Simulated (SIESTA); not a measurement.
Runs of SIESTA 5.4.2 on Si. The structure is hexagonal, space group P6/mmm (No. 191). Conventional cell: a = 2.621 Å, b = 2.621 Å, c = 2.466 Å, α = 90.00°, β = 90.00°, γ = 120.00°. Around Si (site symmetry 6/mmm) lie 8 Si at 2.47 to 2.62 Å. This isn't the form of Si at room conditions, which is diamond.

```csv
task,level,potentials or basis,gap on the mesh (eV),pressure (GPa)
band structure,BLYP,"PseudoDojo 0.4 standard (PBE files), DZP (energy shift 0.003 Ry)",none,12.4
single point,PBEsol,"PseudoDojo 0.4 standard (PBEsol files), DZP (energy shift 0.003 Ry)",none,(a)
band structure,vdW-DF-cx,"PseudoDojo 0.4 standard (PBE files), DZP (energy shift 0.003 Ry)",none,4.0
band structure,AM05,"PseudoDojo 0.4 standard (PBEsol files), DZP (energy shift 0.003 Ry)",none,-0.5
```

Alike in all rows: no spin polarisation; cell as given; k mesh 12 × 12 × 11; smearing fermi-dirac 0.05 eV; grid cutoff 500 Ry; energy shift 0.003 Ry.

Fill in the values left out.

(a) 1.3.

Caveats: the basis of atomic orbitals isn't converged, which shifts pressures, moduli and gaps; the potentials were made for another functional, which shifts forces and pressure (some runs).

A gap of «none» marks a metal or a gap under the smearing width.

Wall time of the runs: BLYP band structure, 23 s; AM05 band structure, 23 s; PBEsol single point, 28 s; vdW-DF-cx band structure, 30 s. They ran on one thread of Intel Xeon 6975P-C (Granite Rapids) or Intel Xeon Platinum 8488C (Sapphire Rapids). Launch command: `siesta Si.fdf > Si.out 2>&1`. Each time covers all that its run computed. The hosts were shared with other jobs.
